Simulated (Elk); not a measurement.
BaHCl: Fourier components of the all-electron density

```yaml
crystal:
  lattice:
    - [4.40800, 0.00000, 0.00000]
    - [0.00000, 4.40800, 0.00000]
    - [0.00000, 0.00000, 7.20200]
  atoms:
    - { symbol: Ba, position: [0.00000, 0.50000, 0.21500] }
    - { symbol: Ba, position: [0.50000, 0.00000, 0.78500] }
    - { symbol: H, position: [0.00000, 0.00000, 0.00000] }
    - { symbol: H, position: [0.50000, 0.50000, 0.00000] }
    - { symbol: Cl, position: [0.00000, 0.50000, 0.65000] }
    - { symbol: Cl, position: [0.50000, 0.00000, 0.35000] }
```

Atoms are numbered in the order listed.

The cell comes from COD entry 9009159, which wasn't checked; take it as a given geometry.

Spin–orbit coupling is left out, though it moves levels of the heavy atoms by tenths of an eV or more.

Level of theory: DFT, PBE, all-electron APW+lo, Dirac cores, scalar-relativistic bands in Elk 11.2.3 with local patches.

Numerical set-up: a Γ-centred 5×5×3 k mesh, Fermi–Dirac smearing of 0.0136 eV, R·Kmax = 7.5 on the mean sphere radius, lmax = 10, no spin polarisation; Elk's stock basis has no local orbital for empty d or f shells, so empty levels can lie too high; no run of a second program bears this one out, and levels, gaps and moments can depend on Elk's basis and start.

|F| is in electrons for the cell listed above (6 atoms), for atoms at rest (no thermal factor, no anomalous dispersion); h k l refer to that cell's reciprocal vectors, one member of each set of equal d and |F|.

| h k l | count | d (Å) | sin θ/λ (1/Å) | F modulus (e) |
| --- | --- | --- | --- | --- |
| 0 0 1 | 2 | 7.2020 | 0.069 | ? |
| 0 1 0 | 4 | 4.4080 | 0.113 | 0.00 |
| 1 0 -1 | 8 | 3.7597 | 0.133 | 72.58 |
| 0 0 2 | 2 | 3.6010 | 0.139 | 94.98 |
| 1 -1 0 | 4 | 3.1169 | 0.160 | 119.63 |
| 1 -1 1 | 8 | 2.8605 | 0.175 | 3.32 |
| 1 0 2 | 8 | 2.7887 | 0.179 | 63.41 |
| 0 0 3 | 2 | 2.4007 | 0.208 | 30.23 |
| 1 1 2 | 8 | 2.3567 | 0.212 | 87.80 |
| 0 2 0 | 4 | 2.2040 | 0.227 | 109.37 |
| 0 1 -3 | 8 | 2.1083 | 0.237 | 73.55 |
| 0 2 1 | 8 | 2.1075 | 0.237 | 6.55 |
| 1 -2 0 | 8 | 1.9713 | 0.254 | 0.00 |
| 1 -1 -3 | 8 | 1.9019 | 0.263 | ? |
| 2 -1 1 | 16 | 1.9014 | 0.263 | 62.72 |
| 0 2 2 | 8 | 1.8798 | 0.266 | 78.76 |
| 0 0 4 | 2 | 1.8005 | 0.278 | 35.42 |
| 1 2 2 | 16 | 1.7292 | 0.289 | ? |
| 1 0 -4 | 8 | 1.6668 | 0.300 | 70.69 |
| 2 0 -3 | 8 | 1.6235 | 0.308 | 28.36 |

Task: Fill in the row 0 0 1.

Result: |F| = 6.38 e.

Task: Fill in the row 1 -1 -3.

Result: |F| = 31.06 e.

Task: Fill in the row 1 2 2.

Result: |F| = 51.92 e.

Task: What is F(000)?

Result: The number of electrons in the cell, 148.

Run time: the Elk run behind this (6 atoms in its input) took 2.4 min of wall time on 2 threads (processor not recorded).
